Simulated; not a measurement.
**PtS2: equation of state with PBE**

PtS2:

```xyz
3
Lattice="3.5432 0.0000 0.0000 -1.7716 3.0685 0.0000 0.0000 0.0000 5.0388" Properties=species:S:1:pos:R:3 pbc="T T T"
Pt    0.0000    0.0000    0.0000
S     1.7716    1.0228    3.8950
S     0.0000    2.0457    1.1438
```

```yaml
Program: an electronic-structure code
Task: equation of state
Functional: PBE
Potentials_or_basis: built-in PAW
Cutoff: 420 eV
Density_cutoff: 1680 eV
k_mesh: 9 × 9 × 5
Occupations: fermi-dirac, width 0.05 eV
Spin: no spin polarisation
```

The equilibrium volume is 19.74 Å³/atom (rough: see the caveat) and the bulk modulus at fixed shape and positions is 124 GPa (rough).

Energy against volume, from the lowest point:
| volume (Å³/atom) | energy (meV/atom) |
| --- | --- |
| 17.165 | 166.47 |
| 17.531 | 116.84 |
| 17.896 | 77.24 |
| 18.261 | 46.63 |
| 18.626 | 24.09 |
| 18.992 | 8.80 |
| 19.357 | 0.00 |

All runs of the series together: 17 s on 2 threads of Intel(R) Xeon(R) Processor @ 2.70GHz, with other jobs on the host.

Caveat: the minimum lies near or beyond the end of the volumes run; the cell was scaled at fixed shape and fractional positions, which overstates the stiffness of a crystal with free parameters, most of all of layers and chains. Spin-orbit coupling is left out, which matters for the levels of Pt.
